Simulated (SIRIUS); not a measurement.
MgRh under changes of volume

One of the cells (15.182 Å³/atom); the others are scaled copies at fixed shape and fractional positions:

```
CELL_PARAMETERS angstrom
3.11973 0.00000 0.00000
0.00000 3.11973 0.00000
0.00000 0.00000 3.11973
ATOMIC_POSITIONS crystal
Rh 0.50000 0.50000 0.50000
Mg 0.00000 0.00000 0.00000
```

- Program: SIRIUS 7.10.0
- Functional: PBE
- Potentials or basis: PseudoDojo 0.4.1 PBE standard (scalar relativistic)
- Cutoff: 1202 eV
- Density cutoff: 4809 eV
- k mesh: 9 × 9 × 9
- Occupations: fermi-dirac, width 0.05 eV
- Spin: no spin polarisation

| volume (Å³/atom) | energy over the lowest point (meV/atom) | pressure (GPa) |
| --- | --- | --- |
| 13.991 | ? | ? |
| 14.289 | 23.33 | 8.4 |
| 14.586 | 10.43 | 5.4 |
| 15.182 | 0.00 | 0.3 |
| 15.479 | 1.45 | -1.9 |
| 15.777 | 6.73 | -3.9 |

Question: What does the run at 13.991 Å³/atom give?

Answer: Energy over the lowest point 42.14 meV/atom; pressure 11.8 GPa.

Worked out: A Birch-Murnaghan fit of order 3 (a polynomial in V^(-2/3)) to the other rows has its minimum at 15.22 Å³/atom with B0 = V·E''(V) = 116 GPa and B' = 4.7. It gives 42.24 meV/atom at 13.991 Å³/atom, against the run's 42.14, and -dE/dV = 11.9 GPa, against 11.8.

Energies are extrapolated to zero smearing.

Cost: 6 timed runs behind this (PBE single point; inputs of 2 atoms) needed 35 to 37 s of wall time each (median 36 s), on one thread of Arm Neoverse V2. The hosts were shared with other jobs, which can slow a run.
